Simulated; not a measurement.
EuS:

```xyz
2
Lattice="0.0000 2.9785 2.9785 2.9785 0.0000 2.9785 2.9785 2.9785 0.0000" Properties=species:S:1:pos:R:3 pbc="T T T"
Eu    0.0000    0.0000    0.0000
S     2.9785    2.9785    2.9785
```

```yaml
Program: an electronic-structure code
Task: relaxation of cell and atoms
Functional: RPBE
Dispersion: D3(BJ)
Potentials_or_basis: built-in PAW
Cutoff: "420 eV (not typed: the program's choice for these potentials)"
k_mesh: 8 × 8 × 8
Occupations: fermi-dirac, width 0.05 eV
Spin: collinear spin, ferromagnetic start
Starting_moments: "[7.0, 0.0] μB"
```

At the start: volume 26.42 Å³/atom.

**Question.** How do energy, volume and symmetry change on relaxing?

**Answer.** It ends after 8 steps and the volume is 19.07 Å³/atom (-27.8 %); space group Fm-3m (No. 225, to 0.05 Å); moment 6.81 μB per cell.

The path:
```csv
step,energy change (eV),largest force (eV/Å),volume (Å³)
1,0.0000,0.0000,52.85
2,-0.6891,0.0000,45.49
3,-1.0227,0.0000,38.85
4,-1.0264,0.0000,37.99
5,-1.0266,0.0000,38.18
6,-1.0233,0.0000,38.18
7,-1.0233,0.0000,38.15
8,-1.0233,0.0000,38.15
```

Final structure:
```
Eu S
1.0
     0.00000    2.67186    2.67186
     2.67186    0.00000    2.67186
     2.67186    2.67186    0.00000
Eu S
1 1
Cartesian
  0.0000 0.0000 0.0000
  2.6719 2.6719 2.6719
```

Caveat: the electronic state changed during the relaxation; the volume moved by over 15 %; the plane-wave basis is chosen anew once the cell has moved, so the energies of steps on either side of that aren't comparable; the volume moved by -28 % from the deposited cell, more than functionals usually miss; a cell with one magnetic atom can't hold antiferromagnetic order, which such compounds often take; without U or exact exchange the f levels are misplaced, which can close gaps and shift moments and volumes; pairwise dispersion overbinds metals, which lowers pressure and volume; the PAW data sets come from PBE, with cores solved anew for the run's functional, which leaves a small shift of forces and pressure.

Cost: the RPBE+D3(BJ) cell relaxation behind this (2 atoms in its input) took 19 s (wall time) on 2 threads of Arm Neoverse V1, with a peak memory of 0.37 GiB. The command was `dft run input.yaml --threads 2 --pin off --max-ram 5632MiB --backend cpu --events-out ev --progress --plain --runs-dir out`. The host was shared, so the time is rough. The program was a development build.
